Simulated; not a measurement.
## SnSe: the effect of functional

SnSe, a slab with vacuum:

```xyz
4
Lattice="4.3137 0.0000 0.0000 0.0000 4.3137 0.0000 0.0000 0.0000 11.0635" Properties=species:S:1:pos:R:3 pbc="T T T"
Sn    0.0000    2.1569    6.9453
Sn    2.1569    0.0000    4.1181
Se    0.0000    2.1569    4.2479
Se    2.1569    0.0000    6.8155
```

The cell isn't the ideal one: volume scaled by 1.02.

Alike in all runs:

* Program: an electronic-structure code
* Task: single point
* Potentials or basis: all-electron LAPW, scalar-relativistic
* Cutoff: 235 eV (chosen from the basis error)
* Basis error allowed: 0.002 eV/atom
* k mesh: 6 × 6 × 3
* Occupations: fermi-dirac, width 0.05 eV
* Spin: no spin polarisation

| functional | gap on the mesh (eV) | largest force (eV/Å) |
| --- | --- | --- |
| LDA | 1.48 | 0.37 |
| PBEsol | ? | ? |
| r2SCAN | 1.80 | 0.13 |

What does the run with functional PBEsol give?

gap on the mesh 1.49 eV; largest force 0.24 eV/Å.

Caveats: spin-orbit coupling is left out, which moves the levels of the heavy elements.

A k mesh can miss the band edges.

Time and hardware: 3 timed runs behind this (inputs of 4 atoms) needed 20 to 29 s of wall time each, on 2 threads of Arm Neoverse V1 or Arm Neoverse V2. The hosts were shared, and the program was a development build.
